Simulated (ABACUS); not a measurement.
NiO2:

```
Ni O
1.0
     2.43770   -1.40705    0.00000
     2.43770    1.40705    0.00000
    -1.60732    0.00000    4.52531
Ni O
1 2
Direct
  0.00000 0.00000 0.00000
  0.26200 0.26200 0.76900
  0.73800 0.73800 0.23100
```

```yaml
Program: ABACUS 3.10.1
Task: single point
Functional: PBE
Potentials_or_basis: PseudoDojo NC SR 0.4.1 PBE standard
Cutoff: 1333 eV
Density_cutoff: 5333 eV
Basis: plane waves
k_mesh: 11 × 11 × 6
Occupations: fermi-dirac, width 0.05 eV
Spin: collinear spin, ferromagnetic start
Starting_moments: "[1.0, 0.0, 0.0] μB"
```

On this cell: pressure -10.2 GPa; largest force 1.784 eV/Å; net moment 0.00 μB per cell; band gap on the k mesh 0.67 eV, indirect (least direct gap 0.82 eV).

The same run follows on a disturbed copy (atoms moved at random, drawn with an rms of 0.05 Å):

```
CELL_PARAMETERS angstrom
2.43770 -1.40705 0.00000
2.43770 1.40705 0.00000
-1.60732 0.00000 4.52531
ATOMIC_POSITIONS crystal
Ni 0.01786 0.99624 0.00669
O 0.26107 0.27106 0.77033
O 0.74577 0.74526 0.24775
```

What does the disturbed cell give?

The energy moves by +52.4 meV/atom; pressure -13.3 GPa; largest force 2.399 eV/Å; net moment 0.00 μB per cell; band gap on the k mesh 0.60 eV, indirect (least direct gap 0.72 eV).

Forces in eV/Å, atoms in the order of the input:
```
Ni  -0.139  0.641  0.241
O   -0.151 -0.387  2.126
O    0.289 -0.254 -2.368
```

Stress tensor (GPa, compression positive):
```
-10.31   0.18   2.38
  0.18  -9.08   0.69
  2.38   0.69 -20.41
```

Caveats: an odd mesh through Γ misses points on the zone boundary, where band edges often lie; forces of over 1 eV/Å show positions far from the minimum, so gaps and moduli don't describe the material at rest (some runs).

Of two timed runs behind this (PBE single point; inputs of 3 atoms), the shorter took 1.7 min of wall time and the longer 3.2 min, on 4 MPI ranks of Intel Xeon 6975P-C (Granite Rapids). Launch command: `OMP_NUM_THREADS=1 mpirun -np 4 abacus > log`. The hosts were shared, so the times are rough.
